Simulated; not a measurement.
The system is HgTe.

```
Hg Te
1.0
    -3.04560    3.04560    1.55941
     3.04560   -3.04560    1.55941
     3.04560    3.04560   -1.55941
Hg Te
1 1
Direct
  0.75000 0.25000 0.50000
  0.00000 0.00000 0.00000
```

Measurements of this composition are mostly on another form, of space group No. 216.

| Quantity | Value |
| --- | --- |
| Program | unnamed code |
| Task | single point |
| Functional | PBE |
| Potentials or basis | all-electron LAPW, scalar-relativistic |
| Cutoff | 207 eV (chosen from the basis error) |
| Basis error allowed | 0.001 eV/atom |
| k mesh | 10 × 10 × 10 |
| Occupations | fermi-dirac, width 0.05 eV |
| Spin | no spin polarisation |

On this cell: pressure 0.0 GPa; largest force under 0.003 eV/Å; band gap on the k mesh none (metal or under the smearing width).

The same run follows on a disturbed copy (atoms moved at random, drawn with an rms of 0.05 Å):

```
Hg Te
1.0
    -3.04560    3.04560    1.55941
     3.04560   -3.04560    1.55941
     3.04560    3.04560   -1.55941
Hg Te
1 1
Direct
  0.75864 0.25433 0.50430
  0.99505 0.99696 0.99825
```

Task: What does the disturbed cell give?

Result: The energy (extrapolated to zero smearing) moves by +0.5 meV/atom; pressure 0.0 GPa; largest force 0.050 eV/Å; band gap on the k mesh none (metal or under the smearing width).

Forces on the atoms (eV/Å):
```
Hg   0.001 -0.050 -0.003
Te  -0.001  0.050  0.003
```

Stress tensor (GPa, compression positive):
```
-1.56  0.00  0.00
 0.00 -1.45 -0.02
 0.00 -0.02  2.99
```

Time and hardware: of two timed runs behind this (PBE single point; inputs of 2 atoms), the shorter needed 62 s of wall time and the longer 4.9 min, on one thread of AMD EPYC 7R13 (Zen 3). Launch command: `dft run input.yaml --threads 1 --pin off --max-ram 3072MiB --backend cpu --events-out ev --progress --plain --runs-dir out`. The hosts were shared, and the program was a development build.
